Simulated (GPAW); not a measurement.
Runs of GPAW 26.7.0 on SiRu. It takes space group Pm-3m (No. 221, cubic). Conventional cell: a = 2.916 Å, b = 2.916 Å, c = 2.916 Å, α = 90.00°, β = 90.00°, γ = 90.00°. Ru (site symmetry m-3m) is surrounded by 8 Si at 2.53 Å. Si (site symmetry m-3m) has 8 Ru at 2.53 Å as nearest neighbours. The cell comes from a database or a generator and needn't be the stable form of this composition.

| level | gap on the mesh (eV) | pressure (GPa) | relaxed volume (Å³/atom) |
| --- | --- | --- | --- |
| PBEsol+D4 | none | 0.0 | 12.22 |
| PBEsol+D3(BJ) | none | 0.1 | 12.08 |
| PBEsol+D3 | none | 0.1 | (a) |
| PBEsol+D3(BJ)+ATM | none | 0.1 | 12.15 |
| PBEsol | none | -0.2 | - |

Alike in all rows: task relaxation of cell and atoms; potentials or basis PAW data sets generated in the run's folder for this functional, pw; no spin polarisation; cell relaxed; k mesh 9 × 9 × 9; cutoff (eV) 600; smearing fermi-dirac 0.05 eV.

**Question.** Estimate the missing entries.

**Answer.** (a) 12.14.

Caveats: the real-space grid changes only in steps as the cell moves; pairwise dispersion overbinds metals, which lowers pressure and volume (some runs); the relaxation stopped at its first step, so nothing moved (some runs).

A k mesh can miss the band edges, and the runs leave out spin-orbit coupling on Ru.

A gap of «none» marks a metal or a gap under the smearing width.

Cost: 5 timed runs behind this (inputs of 2 atoms) needed 19 to 47 s of wall time each (median 43 s), on one thread of Arm Neoverse V1. For example: PBEsol cell relaxation, 19 s; PBEsol+D3(BJ) cell relaxation, 42 s; PBEsol+D3 cell relaxation, 43 s; PBEsol+D4 cell relaxation, 47 s. Each time covers all that its run computed. The hosts were shared with other jobs, which can slow a run.
